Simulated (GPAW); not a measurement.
Runs of GPAW 26.7.0 on SnO2 (Cassiterite). It takes space group P4_2/mnm (No. 136, tetragonal). Conventional cell: a = 4.738 Å, b = 4.738 Å, c = 3.187 Å, α = 90.00°, β = 90.00°, γ = 90.00°. Sn (site symmetry mmm) has 6 O at 2.05 to 2.06 Å as nearest neighbours. Around O (site symmetry m2m) lie 3 Sn at 2.05 to 2.06 Å. 

```tsv
task	level	potentials or basis	spin	cell	optimizer	fmax	max steps	band path	band points	gap on the mesh (eV)	pressure (GPa)	relaxed volume (Å³/atom)	largest force (eV/Å)
relaxation of cell and atoms	r4SCAN	GPAW PAW data sets (gpaw-data 1.2.1), pw	off	relaxed	BFGS	0.01 eV/Å	40	-	-	1.84	0.0	12.00	-
band structure	PW91	PAW data sets generated in the run's folder for this functional, pw	SOC, no magnetisation	as given	-	-	-	GXMGZRAZ,XR,MA	60	1.30	8.6	-	0.25
band structure	PBEsol	PAW data sets generated in the run's folder for this functional, pw	SOC, no magnetisation	as given	-	-	-	GXMGZRAZ,XR,MA	80	1.21	3.2	-	0.19
relaxation of cell and atoms	AM05+D4	PAW data sets generated in the run's folder for this functional, pw	off	relaxed	BFGS	0.02 eV/Å	60	-	-	1.17	0.0	12.00	0.02
band structure	M06-L	GPAW PAW data sets (gpaw-data 1.2.1), pw	SOC, no magnetisation	as given	-	-	-	GXMGZRAZ,XR,MA	100	1.74	4.4	-	(b)
band structure	r2SCAN	GPAW PAW data sets (gpaw-data 1.2.1), pw	SOC, no magnetisation	as given	-	-	-	GXMGZRAZ,XR,MA	60	2.02	1.8	-	0.21
relaxation of cell and atoms	revPBE	the program's PAW data sets (release 1.2.1) made for this functional, pw	off	relaxed	BFGS	0.01 eV/Å	40	-	-	0.69	0.1	12.71	-
band structure	WC	PAW data sets generated in the run's folder for this functional, pw	SOC, no magnetisation	as given	-	-	-	GXMGZRAZ,XR,MA	60	1.20	(a)	-	0.19
```

Alike in all rows: k mesh 4 × 4 × 5; cutoff (eV) 800; smearing fermi-dirac 0.05 eV.

Problem. Estimate the missing entries.

Solution. (a) 3.1; (b) 0.22.

Caveats: spin-orbit coupling was added after a scalar SCF, so levels and gaps hold it while energy, forces, pressure and moments don't (some runs); this program's spin-orbit splittings come out too wide for heavy elements (some runs); the real-space grid changes only in steps as the cell moves (some runs); the PAW data sets were made with another functional, which shifts forces and pressure a little (some runs); spin-orbit coupling is left out, which moves the levels of the heavy elements (some runs).

A k mesh can miss the band edges, and rows without SOC leave out spin-orbit coupling on Sn.

Runs at the PBE level aren't shown here.

Time and hardware: 8 timed runs behind this (inputs of 6 atoms) needed 3.2 to 18 min of wall time each (median 5.9 min), on one thread of Arm Neoverse V1 or Arm Neoverse V2. For example: WC band structure, 3.2 min; PW91 band structure, 3.3 min; PBEsol band structure, 4.1 min; r2SCAN band structure, 7.8 min; M06-L band structure, 16 min; r4SCAN cell relaxation, 18 min. The times give a sense of scale, and aren't a controlled comparison. The hosts were shared with other jobs.
